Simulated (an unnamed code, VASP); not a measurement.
**One calculation of AlGaN2, two programs**

INCAR

```
ALGO = Normal
EDIFF = 1E-6
EDIFFG = -0.005
ENCUT = 600
GGA = PE
IBRION = 2
ISIF = 3
ISMEAR = 0
LASPH = T
LCHARG = F
LREAL = F
LWAVE = F
NELM = 80
NSW = 100
PREC = Accurate
SIGMA = 0.02
```

KPOINTS

```
k-points
0
Gamma
  8 8 6
```

POSCAR

```
AlGaN2
1.0
    3.1408770487      0.0000000000      0.0000000000
    0.0000000000      3.1408770487      0.0000000000
    0.0000000000      0.0000000000      4.4238379400
Al Ga N
1 1 2
Direct
    0.5000000000      0.5000000000      0.5000000000
    0.0000000000      0.0000000000      0.0000000000
    0.5000000000      0.0000000000      0.7382648100
    0.0000000000      0.5000000000      0.2617351900
```

Input for the unnamed code:

```yaml
crystal:
  lattice:
    - [3.1408770487, 0.0, 0.0]
    - [0.0, 3.1408770487, 0.0]
    - [0.0, 0.0, 4.42383794]
  atoms:
    - { symbol: Al, position: [0.5, 0.5, 0.5] }
    - { symbol: Ga, position: [0.0, 0.0, 0.0] }
    - { symbol: "N", position: [0.5, 0.0, 0.73826481] }
    - { symbol: "N", position: [0.0, 0.5, 0.26173519] }
basis:
  ecutwfc: 420
kpoints:
  mp_grid: { grid: [8, 8, 6] }
hamiltonian:
  xc: pbe
scf:
  occupations: { method: gaussian, width: 0.02 }
output:
  forces: true
  stress: true
  eigenvalues: true
relax:
  adjacent_minimum: "off"
  f_tol: 0.005
  max_steps: 80
  cell: { stress_tol: 0.05 }
```

The cell comes from a database or a generator and needn't be the stable form of this composition.

Alike in both runs: task relaxation of cell and atoms; functional PBE; k mesh 8 × 8 × 6; occupations gaussian, width 0.02 eV; no spin polarisation.

|  | VASP | unnamed code |
| --- | --- | --- |
| version | VASP 6.6.1 | unnamed code |
| potentials or method | VASP PAW PBE potentials, release 64 (Al, Ga_d, N) | scalar-relativistic, plane waves, PAW |
| plane-wave cutoff (eV) | 600 | 420 |
| valence electrons in the cell | 26 | 26 |

|  | VASP | unnamed code | unnamed code less VASP |
| --- | --- | --- | --- |
| gap on the k mesh at the Fermi level, each at its own relaxed structure (eV) | 2.66 | 2.65 | -0.015 |
| relaxed volume (Å³/atom) | 11.19 | 11.20 | +0.012 |
| relaxed cell length with the largest relative difference (Å) | 4.461 | 4.463 | +0.0021 |
| energy change over the relaxation (meV/atom) | -4 | -4 | -0.4 |

PBE gaps usually lie below the measured ones, often by a third to a half.

Cost of the runs:

- unnamed code: 18 s of wall time on 4 threads of an Arm Neoverse N1, started by `dft run input.yaml --threads 4 --pin off --max-ram 6144MiB --backend cpu --events-out ev --progress --plain --runs-dir out`.

Each time is that of a single run on a host shared with other jobs, which can slow it. The unnamed code's time covers its whole relaxation, of 7 steps. The unnamed code was a development build.
